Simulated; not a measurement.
MoSe2, DFT, PBE, PAW with the program's default frozen-core files, scalar-relativistic, run on 1 thread of Arm Neoverse V1 on a shared host.

The geometry is COD entry 1528933, unchecked; take it as a test cell. The listed cell was then made from it by scaling, straining or moving an atom.

Command: `dft run input.yaml --threads 1 --pin off --max-ram 4096MiB --backend cpu --events-out ev --progress --plain --runs-dir out`

```yaml
crystal:
  lattice:
    - [1.6237549632, 0.9374753651, 6.3766379394]
    - [-1.6237549632, 0.9374753651, 6.3766379394]
    - [0.0, -1.8749507303, 6.3766379394]
  atoms:
    - { symbol: Mo, position: [0.6667, 0.6667, 0.6667] }
    - { symbol: Se, position: [0.2503666667, 0.2503666667, 0.2503666667] }
    - { symbol: Se, position: [0.4167, 0.4167, 0.4167] }
kpoints:
  mp_grid: { grid: [13, 13, 13] }
scf:
  occupations: { method: fermi_dirac, width: 0.08 }
hamiltonian:
  xc: pbe
  pseudopotentials: { kind: paw }
output:
  forces: true
  stress: true
  eigenvalues: true
  efg: { contact_densities: true }
```

How large is the problem that the program sets up?

231 irreducible k-points, 1173 plane waves at Γ, 28 bands.

About how long does it take, and how much memory does it use?

31 s of wall time for 7 SCF iterations, with a peak of 0.56 GiB. Times on shared machines scatter by tens of per cent.

And the same cell and mesh by all-electron PAW (datasets made for this crystal), asked for forces, stress, eigenvalues, efg, on the same hardware?

65 s, peak memory 1.2 GiB.
